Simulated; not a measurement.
Space group Fm-3m (No. 225). a = 5.551 Å, b = 5.551 Å, c = 5.551 Å, α = 90.00°, β = 90.00°, γ = 90.00°
| atom | site | symmetry | x | y | z |
| --- | --- | --- | --- | --- | --- |
| Sn | 4b | m-3m | 0.5000 | 0.0000 | 0.0000 |
| P | 4a | m-3m | 0.0000 | 0.0000 | 0.0000 |

Equation of state of this SnP structure (not necessarily the ground state), with shape and atoms relaxed at each volume where symmetry leaves them free. It has no gap at any of these volumes. The calculation used an electronic-structure code, DFT r2SCAN, scalar-relativistic, plane waves, PAW.

Plane waves to 500 eV, a k mesh through Γ of 14×14×14 on the computed 2-atom cell and Gaussian smearing (0.10 eV); no spin polarisation.

| V (Å³/atom) | E − E(largest V) (meV/atom) | P (GPa) |
| --- | --- | --- |
| 20.094 | 4.37 | 5.87 |
| 20.736 | -12.58 | 2.69 |
| 21.377 | -17.85 | 0.00 |
| 22.018 | -13.12 | -2.28 |
| 22.659 | 0.00 | -4.18 |

Q: Fit a third-order Birch–Murnaghan equation to E(V).

A: V0 = 21.38 Å³/atom, B0 = 83 GPa, B0' = 4.5.

Wall-clock times with 2 atoms in the input, where recorded: r2SCAN single point (4 runs), 6.4 to 6.7 s each; r2SCAN cell relaxation, 27 s. They ran on one thread (processor not recorded). The times give a sense of scale, and aren't a controlled comparison. The program was a development build.
